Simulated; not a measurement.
## Smearing, entropy and the zero-width energy in AlNi

Computed with an electronic-structure code, DFT r2SCAN, scalar-relativistic, plane waves, PAW.

```xyz
2
Lattice="1.9387 -1.9532 0.0000 1.9387 1.9532 0.0000 0.0000 0.0000 3.0994" Properties=species:S:1:pos:R:3 pbc="T T T"
Al    0.0000    0.0000    0.0000
Ni    1.9387    0.0000    1.5497
```

| Property | Result |
| --- | --- |
| plane-wave cutoff | 500 eV |
| Γ-centred k-mesh | 16×16×14 |
| spin treatment | unpolarised |

The same metal under several smearings of width σ, on one mesh. F is the free energy, TS the smearing's entropy term for the cell of 2 atoms, and E = F + TS. Gaussian occupations are ½ erfc[(ε − μ)/σ], and N counts both spins.

```
       rule  σ (eV) F − F(narrowest) (meV/atom) TS (meV/cell)
Fermi–Dirac     0.1                       -7.614         29.920
Fermi–Dirac     0.3                      -62.683        239.001
   Gaussian    0.02                        0.000          0.218
   Gaussian    0.05                       -0.290          1.330
   Gaussian     0.1                       -1.206          4.675
```

Problem. For a density of states N (both spins) that is flat over the smeared range, TS = Nσ²/2 (Gaussian) and (π²/3)Nσ² (Fermi–Dirac). What N does each run give?

Solution.
```
       rule  σ (eV) N (states/eV a cell)
Fermi–Dirac     0.1                  0.91
Fermi–Dirac     0.3                  0.81
   Gaussian    0.02                  1.09
   Gaussian    0.05                  1.06
   Gaussian     0.1                  0.94
```

Equal entropy needs σ_Gauss = π√(2/3) σ_FD = 2.57 σ_FD, so a Fermi–Dirac width acts like a Gaussian one 2.57 times as large. At moderate widths N lies between 0.91 and 1.06. The drift shows structure in the density of states within the smeared window (a rise with width points to a dip at the Fermi level, a fall to a peak or a steep flank), or a mesh too coarse for the narrower widths. At the narrowest widths only the few mesh levels within σ of μ count, so N can scatter there.

Problem. To second order F = E0 − TS/2 and E = E0 + TS/2. How well does E0 = (E + F)/2 undo the smearing?

Solution.
```
       rule  σ (eV) F − E0(narrowest) (meV/atom) (E + F)/2 − E0(narrowest) (meV/atom)
Fermi–Dirac     0.1                         -7.67                                 -0.19
Fermi–Dirac     0.3                        -62.74                                 -2.99
   Gaussian    0.02                         -0.05                                  0.00
   Gaussian    0.05                         -0.34                                 -0.01
   Gaussian     0.1                         -1.26                                 -0.09
```

At Fermi–Dirac 0.1 eV the free energy is off by -7.67 meV/atom and the mean by -0.19. What remains is of order σ⁴ plus the mesh error of the narrowest run, which is no exact reference. Forces and stress are derivatives of F, not of E0, so they keep the σ² error.

8 further runs of this set aren't shown.

Cost: 5 runs of about 2.9 core-minutes in all, on Arm Neoverse V1 (shared hosts).

The apparent density of states falls steadily as the effective width grows, from 1.09 to 0.81 states/eV per cell. This suggests that the Fermi level sits on a local maximum or shoulder, though mesh error may contribute at the narrow end. The negative residuals of (E + F)/2 express the same behaviour: when TS grows more slowly than σ², half of it undercorrects F. Between the two Fermi–Dirac widths the residual grows far less than a fourth power would require, so the wider run lies beyond the leading correction.

The modest density of states fits the usual picture of AlNi, in which hybridisation with Al sp states leaves the Ni d band largely filled and below the Fermi level, unlike in elemental Ni. That probably weakens the tendency to magnetism, but no polarised state was computed to test it. The cell is also a markedly elongated version of the cubic CsCl structure known for this compound, so the fine structure near the Fermi level needn't carry over to the cubic phase.
